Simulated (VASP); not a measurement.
Crystal: TlIO3.

```
Tl I O
1.0
     3.15079    1.81911    2.65543
    -3.15079    1.81911    2.65543
     0.00000   -3.63822    2.65543
Tl I O
1 1 3
Direct
  0.00875 0.00875 0.00875
  0.50187 0.50187 0.50187
  0.46190 0.46190 0.90329
  0.46190 0.90329 0.46190
  0.90329 0.46190 0.46190
```

The cell comes from a database or a generator and needn't be the stable form of this composition.

- Program: VASP 6.6.1
- Task: single point
- Functional: PBE
- Potentials or basis: VASP PAW PBE potentials, release 64 (Tl_d, I, O)
- Cutoff: 520 eV
- k mesh: 6 × 6 × 6
- Occupations: fermi-dirac, width 0.05 eV
- Spin: no spin polarisation

On this cell: pressure 3.9 GPa; largest force 0.855 eV/Å; band gap on the k mesh 2.76 eV, direct.

The same run follows on a disturbed copy (atoms moved at random, drawn with an rms of 0.05 Å):

```
CELL_PARAMETERS angstrom
3.15079 1.81911 2.65543
-3.15079 1.81911 2.65543
0.00000 -3.63822 2.65543
ATOMIC_POSITIONS crystal
Tl 0.99613 0.99791 0.00869
I 0.50518 0.49464 0.50591
O 0.45700 0.46280 0.90242
O 0.46943 0.91102 0.45807
O 0.89546 0.45433 0.44176
```

Q: What changes?

A: The energy moves by +19.2 meV/atom; pressure 4.2 GPa; largest force 2.669 eV/Å; band gap on the k mesh 2.44 eV, direct.

Forces in eV/Å, atoms in the order of the input:
```
Tl   0.073 -0.027  0.027
I   -2.148  0.764 -1.388
O    0.166 -0.991  0.712
O    0.507 -0.364 -0.346
O    1.403  0.617  0.995
```

Stress tensor (GPa, compression positive):
```
 3.81  2.58  3.07
 2.58  5.00 -1.33
 3.07 -1.33  3.80
```

Caveats: spin-orbit coupling is left out, which as a rule narrows the gap of such compounds by several tenths of an eV.

A k mesh can miss the band edges.

Cost: of two timed runs behind this (PBE single point; inputs of 5 atoms), the shorter took 44 s of wall time and the longer 2.3 min, on one MPI rank of Intel Xeon 6975P-C (Granite Rapids). Launch command: `mpirun -np 1 vasp_std > vasp.out`. The hosts were shared with other jobs.
